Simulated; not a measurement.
**CoTe: a trial structure relaxed**

Where does CoTe go from the start given, structure reported for this formula (P6_3/mmc, No. 194)?

The COD entry's cell or inner coordinates are ideal or old and differ from later refinements, so a difference from it is no clean test against experiment.

Program: an electronic-structure code. Level of theory: DFT PBE, scalar-relativistic, plane waves, PAW. These are calculated values, not measurements.

## (1) The system as given

It takes space group P6_3/mmc (No. 194, hexagonal). Conventional cell: a = 3.886 Å, b = 3.886 Å, c = 5.360 Å, α = 90.00°, β = 90.00°, γ = 120.00°. Around Co (site symmetry -3m) lie 6 Te at 2.61 Å and 2 Co at 2.68 Å. Around Te (site symmetry -6m2) lie 6 Co at 2.61 Å.

As a file:

```cif
data_structure
_symmetry_space_group_name_H-M 'P 1'
_symmetry_Int_Tables_number 1
_cell_length_a 3.8860
_cell_length_b 3.8860
_cell_length_c 5.3600
_cell_angle_alpha 90.000
_cell_angle_beta 90.000
_cell_angle_gamma 120.000
_cell_volume 70.10
loop_
_atom_site_label
_atom_site_type_symbol
_atom_site_fract_x
_atom_site_fract_y
_atom_site_fract_z
_atom_site_occupancy
Co1 Co 0.00000 0.00000 0.00000 1
Co2 Co 0.00000 0.00000 0.50000 1
Te1 Te 0.33333 0.66667 0.25000 1
Te2 Te 0.66667 0.33333 0.75000 1
```

(A quick probe on a coarse mesh, which set the mesh and smearing, is not shown.)

## (3) Full relaxation

Input file input.yaml:

```yaml
crystal:
  lattice:
    - [3.8859979566, 0.0, 0.0]
    - [-1.9429989783, 3.3653729494, 0.0]
    - [0.0, 0.0, 5.36]
  atoms:
    - { symbol: Co, position: [0.0, 0.0, 0.0], spin: 0.11 }
    - { symbol: Co, position: [0.0, 0.0, 0.5], spin: 0.11 }
    - { symbol: Te, position: [0.3333333333, 0.6666666667, 0.25] }
    - { symbol: Te, position: [0.6666666667, 0.3333333333, 0.75] }
basis:
  ecutwfc: 420
kpoints:
  mp_grid: { grid: [12, 12, 10] }
hamiltonian:
  xc: pbe
scf:
  occupations: { method: gaussian, width: 0.1 }
output:
  forces: true
  stress: true
  eigenvalues: true
  populations: true
magnetization:
  spin_polarized: true
relax:
  adjacent_minimum: "off"
  f_tol: 0.01
  max_steps: 80
  cell: { stress_tol: 0.05 }
```

Run with:

```
> dft run input.yaml --threads 1 --pin off --max-ram 2560MiB --backend cpu --events-out ev --progress --plain --runs-dir out
```

**Question.** What will these runs give?

**Answer**, as computed:

Formation energies count from the elements, computed with the same settings in runs not shown here.

| quantity | value |
| --- | --- |
| cell | a = 3.911 Å, b = 3.911 Å, c = 5.298 Å, α = 90.00°, β = 90.00°, γ = 120.00° |
| space group | P6_3/mmc (No. 194) |
| volume | 17.55 Å³/atom |
| gap on the mesh | none (metal) |
| formation energy from the elements | -0.034 eV/atom |

The space group stayed P6_3/mmc, and from the first guess the volume went from 17.52 to 17.55 Å³/atom. With -0.03 eV/atom it lies under the elements, which doesn't yet make it stable against other compounds of them. Spin-orbit coupling is left out for Te.

Wall times with 4 atoms in the input: PBE single point, 29 s; PBE cell relaxation, 6.4 min. They ran on one thread of Arm Neoverse N1. The times give a sense of scale, and aren't a controlled comparison. The hosts were shared, and the program was a development build.
